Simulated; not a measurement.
A first try at a band structure of SiC, space group P6_3mc, using the program, Python API.

Notebook, run cell by cell (the value of a cell's last expression is shown):

In [1]:
```python
import dft as az
import numpy as np
from pymatgen.core import Lattice, Structure
from pymatgen.io.ase import AseAtomsAdaptor
```

In [2]:
```python
pmg_structure = Structure(
    Lattice([(3.076, 0.0, 0.0), (-1.538, 2.663894, 0.0), (0.0, 0.0, 5.048)]),
    ["Si", "Si", "C", "C"],
    [
        (1 / 3, 2 / 3, 0.0),
        (2 / 3, 1 / 3, 0.5),
        (1 / 3, 2 / 3, 0.385),
        (0.528392, 2 / 3, 0.0),
    ],
)
cell = az.Crystal.from_ase(AseAtomsAdaptor.get_atoms(pmg_structure))
```

In [3]:
```python
# high-symmetry points in fractions of the reciprocal vectors
path = [
    ("Y", (0.0, 0.0, 0.5)),
    ("G", (0.0, 0.0, 0.0)),
    ("Z", (-0.5, 0.5, 0.0)),
]
calculation = (
    cell.calculation()
    .occupations("gaussian")
    .pseudopotentials("paw")
    .basis(510)
    .kpoints(mesh=(7, 7, 4))
    .functional(az.Functional.PBE)
    .scf(max_iterations=65)
    .band_structure([point for _, point in path], intervals=4)
    .scf(extra_bands=8)
)
done = calculation.run(threads=1)
report = done.report
```

In [4]:
```python
report["kpoints_frac"][:4]
```
Out [4]:
```text
[[0.0, 0.0, 0.0], [0.0, 0.0, 0.25], [0.0, 0.0, -0.5], [0.0, 0.14285714285714285, 0.0]]
```

In [5]:
```python
report["mixing_algorithm"], report["preconditioner"], report["eigensolver"]
```
Out [5]:
```text
('MSR1', 'LDOS', 'band_cg')
```

In [6]:
```python
[(site.symbol, site.position_frac.round(4).tolist()) for site in done.lattice.sites]
```
Out [6]:
```text
[(<Element.SI: 'Si'>, [0.3333, 0.6667, 0.0]), (<Element.SI: 'Si'>, [0.6667, 0.3333, 0.5]),
 (<Element.C: 'C'>, [0.3333, 0.6667, 0.385]), (<Element.C: 'C'>, [0.5284, 0.6667, 0.0])]
```

In [7]:
```python
energy = report["free_energy_ev"]
print("SiC: {:.6f} eV = {:.6f} Ry = {:.6f} Ha".format(energy, energy / 13.605693, energy / 27.211386))
print("Fermi level {:.4f} eV, {} k-points, {} symmetry operations".format(report["fermi_energy_ev"], report["n_kpoints"], report["n_symmetry_ops"]))

bands = done.band_structure()
fermi = bands.fermi_energy_ev
print(f"zero of the bands: {fermi:.3f} eV, the Fermi level found on the SCF mesh")
for spin, channel in enumerate(bands.channels):
    print("channel", spin, "- computed levels within 6 eV of the Fermi level")
    for i, (label, _) in enumerate(path):
        levels = channel.eigenvalues_ev[i * 4] - fermi
        print(f"  {label:3s}", " ".join(f"{e:7.3f}" for e in levels if abs(e) < 6))
```
```text
SiC: -1630.957569 eV = -119.873171 Ry = -59.936586 Ha
Fermi level 10.2044 eV, 99 k-points, 1 symmetry operations
zero of the bands: 10.204 eV, the Fermi level found on the SCF mesh
channel 0 - computed levels within 6 eV of the Fermi level
  Y    -3.585  -2.410  -2.376   0.988   1.239   4.199   5.575   5.976
  G    -4.069  -2.362  -2.322   0.320   3.106   3.905   5.437   5.788
  Z    -5.610  -3.743  -3.450   0.831   2.136   4.551
```

No error stopped it. What is wrong with the input all the same?

The fault: two atoms almost overlap. The change:

```diff
--- before
+++ after
@@
         (1 / 3, 2 / 3, 0.385),
-        (0.528392, 2 / 3, 0.0),
+        (2 / 3, 1 / 3, 0.885),
     ],
@@
 path = [
-    ("Y", (0.0, 0.0, 0.5)),
     ("G", (0.0, 0.0, 0.0)),
-    ("Z", (-0.5, 0.5, 0.0)),
+    ("M", (0.5, 0.0, 0.0)),
+    ("K", (0.33333, 0.33333, 0.0)),
+    ("G", (0.0, 0.0, 0.0)),
+    ("A", (0.0, 0.0, 0.5)),
+    ("L", (0.5, 0.0, 0.5)),
+    ("H", (0.33333, 0.33333, 0.5)),
 ]
```

The cells in order, each with its output:

(earlier cells as before)

In [2]:
```python
pmg_structure = Structure(
    Lattice([(3.076, 0.0, 0.0), (-1.538, 2.663894, 0.0), (0.0, 0.0, 5.048)]),
    ["Si", "Si", "C", "C"],
    [
        (1 / 3, 2 / 3, 0.0),
        (2 / 3, 1 / 3, 0.5),
        (1 / 3, 2 / 3, 0.385),
        (2 / 3, 1 / 3, 0.885),
    ],
)
cell = az.Crystal.from_ase(AseAtomsAdaptor.get_atoms(pmg_structure))
```

In [3]:
```python
# high-symmetry points in fractions of the reciprocal vectors
path = [
    ("G", (0.0, 0.0, 0.0)),
    ("M", (0.5, 0.0, 0.0)),
    ("K", (0.33333, 0.33333, 0.0)),
    ("G", (0.0, 0.0, 0.0)),
    ("A", (0.0, 0.0, 0.5)),
    ("L", (0.5, 0.0, 0.5)),
    ("H", (0.33333, 0.33333, 0.5)),
]
calculation = (
    cell.calculation()
    .occupations("gaussian")
    .pseudopotentials("paw")
    .basis(510)
    .kpoints(mesh=(7, 7, 4))
    .functional(az.Functional.PBE)
    .scf(max_iterations=65)
    .band_structure([point for _, point in path], intervals=4)
    .scf(extra_bands=8)
)
done = calculation.run(threads=1)
report = done.report
```

In [4]:
```python
report["kpoints_frac"][:4]
```
Out [4]:
```text
[[0.0, 0.0, 0.0], [0.0, 0.0, 0.25], [0.0, 0.0, -0.5], [0.0, 0.14285714285714285, 0.0]]
```

In [5]:
```python
report["mixing_algorithm"], report["preconditioner"], report["eigensolver"]
```
Out [5]:
```text
('MSR1', 'none', 'band_cg')
```

In [6]:
```python
[(site.symbol, site.position_frac.round(4).tolist()) for site in done.lattice.sites]
```
Out [6]:
```text
[(<Element.SI: 'Si'>, [0.3333, 0.6667, 0.0]), (<Element.SI: 'Si'>, [0.6667, 0.3333, 0.5]),
 (<Element.C: 'C'>, [0.3333, 0.6667, 0.385]), (<Element.C: 'C'>, [0.6667, 0.3333, 0.885])]
```

In [7]:
```python
energy = report["free_energy_ev"]
print("SiC: {:.6f} eV = {:.6f} Ry = {:.6f} Ha".format(energy, energy / 13.605693, energy / 27.211386))
print("Fermi level {:.4f} eV, {} k-points, {} symmetry operations".format(report["fermi_energy_ev"], report["n_kpoints"], report["n_symmetry_ops"]))

bands = done.band_structure()
fermi = bands.fermi_energy_ev
print(f"zero of the bands: {fermi:.3f} eV, the Fermi level found on the SCF mesh")
for spin, channel in enumerate(bands.channels):
    print("channel", spin, "- computed levels within 6 eV of the Fermi level")
    for i, (label, _) in enumerate(path):
        levels = channel.eigenvalues_ev[i * 4] - fermi
        print(f"  {label:3s}", " ".join(f"{e:7.3f}" for e in levels if abs(e) < 6))
```
```text
SiC: -1774.269163 eV = -130.406379 Ry = -65.203190 Ha
Fermi level 11.0987 eV, 24 k-points, 12 symmetry operations
zero of the bands: 11.099 eV, the Fermi level found on the SCF mesh
channel 0 - computed levels within 6 eV of the Fermi level
  G    -2.871  -2.871  -1.591  -1.591  -1.315   3.303   4.697   5.191   5.191
  M    -4.858  -4.573  -2.802   1.276   2.881   5.422   5.890
  K    -5.431  -5.351  -5.351   1.010
  G    -2.871  -2.871  -1.591  -1.591  -1.315   3.303   4.697   5.191   5.191
  A    -5.770  -5.770  -2.281  -2.281  -2.281  -2.281   4.390   4.390   5.855   5.855   5.855   5.855
  L    -4.003  -4.003  -3.656  -3.656   1.851   1.851   3.681   3.681
  H    -3.065  -3.065   3.499   3.499   4.652   4.652
```

Notes:
- Total energies depend on the potentials; only differences at equal settings carry meaning. A total without «per atom» is that of the cell as typed.
- An absolute Fermi energy rests on an arbitrary zero of the periodic potential and has no direct meaning.
- In a crystal with a gap the Fermi level's place inside it depends on smearing and mesh.
- The starting cell is as deposited in a crystallographic database; the results hold for this polymorph, which needn't be the stable one.
- Gaps and levels are Kohn-Sham values on a finite set of k-points.
- Finished in 3.9 s on 1 thread of Arm Neoverse V1, with other jobs on the host, peak memory 0.41 GiB.
